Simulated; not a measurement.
## Ti4H5: do energies and stresses tell the same story?

Theory: DFT PBE, scalar-relativistic, plane waves, PAW.

Plane waves to 420 eV, a k mesh through Γ of 8×8×8 on the computed 9-atom cell and Gaussian smearing (0.10 eV); no spin polarisation.

Relaxed cell: P-42m, a = 4.231 Å, b = 4.231 Å, c = 4.569 Å, α = 90.00°, β = 90.00°, γ = 90.00°, 9 atoms in the primitive cell. Whether it is the stable form of this composition wasn't checked.

Energies at zero smearing and pressures from the stress tensor, at volumes with shape and atoms relaxed:
```tsv
V (Å³/atom)	E − E(first) (meV/atom)	P (GPa)
7.999	0.00	21.08
8.272	-30.16	14.61
8.544	-50.09	9.01
8.817	-61.15	4.18
9.090	-64.55	0.00
9.363	-61.32	-3.62
9.635	-52.35	-6.75
9.999	-32.82	-10.26
```

Task: Check P = −dE/dV between neighbouring volumes, and get the bulk modulus from the pressures alone.

Result: With 1 eV/Å³ = 160.2 GPa:
```csv
middle V (Å³/atom),−ΔE/ΔV (GPa),mean P (GPa)
8.135,17.721,17.841
8.408,11.706,11.810
8.681,6.500,6.596
8.954,1.997,2.089
9.226,-1.898,-1.811
9.499,-5.266,-5.184
9.817,-8.608,-8.504
```

The two differ by 0.12 GPa at most. The mean of two end pressures misses the average over a step by about ΔV² P″/12, up to 0.08 GPa here; with that taken off 0.05 GPa remains. The stress is the derivative of the free energy, not of the energy at zero smearing, and with free energies 0.00 GPa remains. Around V = 9.090 Å³/atom, the two neighbours give B = −V ΔP/ΔV = 9.090 × 7.80 / 0.545 = 130.0 GPa, against B0 = 129.6 GPa from the Birch–Murnaghan fit of the energies.

Cost: 9 runs of about 13 core-minutes in all, on Arm Neoverse V2 (shared hosts).